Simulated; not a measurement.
Runs of the program on In2Pt (Damiaoite). It takes space group Fm-3m (No. 225, cubic). Conventional cell: a = 6.364 Å, b = 6.364 Å, c = 6.364 Å, α = 90.00°, β = 90.00°, γ = 90.00°. Pt (site symmetry m-3m) is surrounded by 8 In at 2.76 Å. Around In (site symmetry -43m) lie 4 Pt at 2.76 Å.

```tsv
task	level	cell	k mesh	smearing	atoms under strain	gap on the mesh (eV)	pressure (GPa)	relaxed volume (Å³/atom)
relaxation of cell and atoms	BLYP+D3(BJ)	relaxed	7 × 7 × 7	fermi-dirac 0.05 eV	-	none	0.0	22.05
elastic constants	LDA	as given	5 × 5 × 5	fermi-dirac 0.05 eV	relaxed	none	-2.0	-
elastic constants	PBE	as given	5 × 5 × 5	fermi-dirac 0.05 eV	relaxed	none	(a)	-
phonons	PBE	as given	5 × 5 × 5	fermi-dirac 0.05 eV	-	none	-	-
relaxation of cell and atoms	BLYP+D4	relaxed	7 × 7 × 7	fermi-dirac 0.05 eV	-	none	0.0	22.48
phonons	LDA	as given	5 × 5 × 5	fermi-dirac 0.05 eV	-	none	-	-
single point	PBE	as given	7 × 7 × 7	gaussian 0.028 eV	-	none	5.6	-
relaxation of cell and atoms	revPBE+D4	relaxed	7 × 7 × 7	fermi-dirac 0.05 eV	-	none	0.0	(b)
```

Alike in all rows: potentials or basis built-in PAW; no spin polarisation; cutoff (eV) 420.

Task: Estimate the missing entries.

Result: (a) 6.2; (b) 21.89.

Caveats: the PAW data sets come from PBE, with cores solved anew for the run's functional, which leaves a small shift of forces and pressure (some runs); the plane-wave basis is chosen anew once the cell has moved, so the energies of steps on either side of that aren't comparable (some runs); pairwise dispersion overbinds metals, which lowers pressure and volume (some runs); the elastic tensor has a negative eigenvalue, so either the cell is unstable as it stands or the mesh is too thin (some runs); the cell is more than 3 GPa from zero pressure, which shifts response properties (some runs).

A k mesh can miss the band edges, and the runs leave out spin-orbit coupling on In, Pt.

A gap of «none» marks a metal or a gap under the smearing width.

Timing: 8 timed runs behind this needed 1.7 to 16 s of wall time each (median 7.7 s), on one thread of Intel Xeon at 2.3 GHz. Of these: PBE single point (3 atoms), 1.7 s; LDA phonon run, 7 s; BLYP+D3(BJ) cell relaxation (3 atoms), 7.7 s; revPBE+D4 cell relaxation (3 atoms), 7.8 s; LDA elastic-constant run (3 atoms), 15 s; PBE elastic-constant run (3 atoms), 16 s. Launch command: `dft run input.yaml --threads 1 --pin off --max-ram 3584MiB --backend cpu --events-out ev --progress --plain --runs-dir out`. Each time covers all that its run computed. The hosts were shared, so the times are rough. The program was a development build.
